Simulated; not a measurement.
# Calculated ¹⁴N nuclear quadrupole resonance for TiH8N2F6

Cell: a computed structure from the Materials Project (it need not be an observed phase).

```cif
data_structure
_symmetry_space_group_name_H-M 'P 1'
_symmetry_Int_Tables_number 1
_cell_length_a 5.8783
_cell_length_b 5.8783
_cell_length_c 4.6241
_cell_angle_alpha 90.000
_cell_angle_beta 90.000
_cell_angle_gamma 120.000
_cell_volume 138.38
loop_
_atom_site_label
_atom_site_type_symbol
_atom_site_fract_x
_atom_site_fract_y
_atom_site_fract_z
_atom_site_occupancy
Ti1 Ti 0.00000 0.00000 0.00000 1
H2 H 0.33333 0.66667 0.08786 1
H3 H 0.66667 0.33333 0.91214 1
H4 H 0.23915 0.47830 0.38619 1
H5 H 0.23915 0.76085 0.38619 1
H6 H 0.52170 0.76085 0.38619 1
H7 H 0.76085 0.52170 0.61381 1
H8 H 0.76085 0.23915 0.61381 1
H9 H 0.47830 0.23915 0.61381 1
N10 N 0.33333 0.66667 0.30881 1
N11 N 0.66667 0.33333 0.69119 1
F12 F 0.15194 0.84806 0.76997 1
F13 F 0.69613 0.84806 0.76997 1
F14 F 0.15194 0.30387 0.76997 1
F15 F 0.84806 0.15194 0.23003 1
F16 F 0.30387 0.15194 0.23003 1
F17 F 0.84806 0.69613 0.23003 1
```

Atoms are numbered from 1 in the order listed; like atoms form one site, named after its first atom.

All values are calculated (DFT, r2SCAN, plane waves and PAW, scalar-relativistic, 500 eV cutoff, Γ-centred 4×4×5 k-points, Fermi–Dirac smearing 0.02 eV), not measured.

¹⁴N: I = 1, Q = 20.44 mb (year-2017 value). Static lattice, zero field.

Problem. Predict the zero-field ¹⁴N lines of each site.

Solution. For I = 1 the lines are ν± = (3/4)|C_Q|(1 ± η/3) and ν₀ = |C_Q|η/2.

```tsv
site	atoms	V_zz (10²¹ V/m²)	C_Q (MHz)	η	line frequencies (MHz)
N	10, 11	0.48	0.236	0.00	0.177
```

An axis of threefold or higher order runs through N, so V_zz lies along it and η is zero.

Hardware: 1 thread of Arm Neoverse V1 (aarch64; 8 cores open to the job, memory cap 2.5 GiB, no GPU), a shared host with a load of 0.4 a core. Wall time 20 s, CPU time 20 s, peak memory 0.76 GiB.
